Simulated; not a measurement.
# HCl

```yaml
crystal:
  lattice:
    - [2.91250, -2.52650, 0.00000]
    - [2.91250, 2.52650, 0.00000]
    - [0.00000, 0.00000, 5.37300]
  atoms:
    - { symbol: H, position: [0.91900, 0.08100, 0.83000] }
    - { symbol: H, position: [0.08100, 0.91900, 0.33000] }
    - { symbol: Cl, position: [0.75000, 0.25000, 0.00000] }
    - { symbol: Cl, position: [0.25000, 0.75000, 0.50000] }
```

Atom numbers follow the list: H1, H2, Cl3, Cl4.

The geometry is COD entry 9016437, unchecked; take it as a test cell.

Methods: DFT, PBE, all-electron LAPW, scalar-relativistic; DFT, PBE, PAW with the program's default frozen-core files, scalar-relativistic.

For LAPW: a Γ-centred 8×8×6 k mesh, Fermi–Dirac smearing of 0.01 eV, basis error target 1 meV/atom, no spin polarisation. PAW takes a cutoff of 420 eV at this cell. The runs share mesh, smearing and spin set-up. Values come from LAPW unless marked.

```
Pressure at this cell                                                                                                  : 3.63 GPa
Band gap                                                                                                               : 5.84 eV, direct at Γ
Stress xx, yy, zz (compression positive)                                                                               : 1.06, 4.68, 5.14 GPa
Largest force                                                                                                          : 1.706 eV/Å on H1
Löwdin charges (with 0.17 e of the cell spilling out of the atomic basis, so their sizes and signs hang on that basis) : H1 0.25, Cl3 -0.17 e
Bader charges (from the PAW run)                                                                                       : H1 +0.32, Cl3 -0.32 e
Volume per atom                                                                                                        : 19.77 Å³
```

Timing: of two timed runs behind this (inputs of 4 atoms), the shorter needed 53 s of wall time and the longer 3.2 min, on one thread of Arm Neoverse V1. Launch command: `dft run input.yaml --threads 1 --pin off --max-ram 3072MiB --backend cpu --events-out ev --progress --plain --runs-dir out`. The hosts were shared, and the program was a development build.
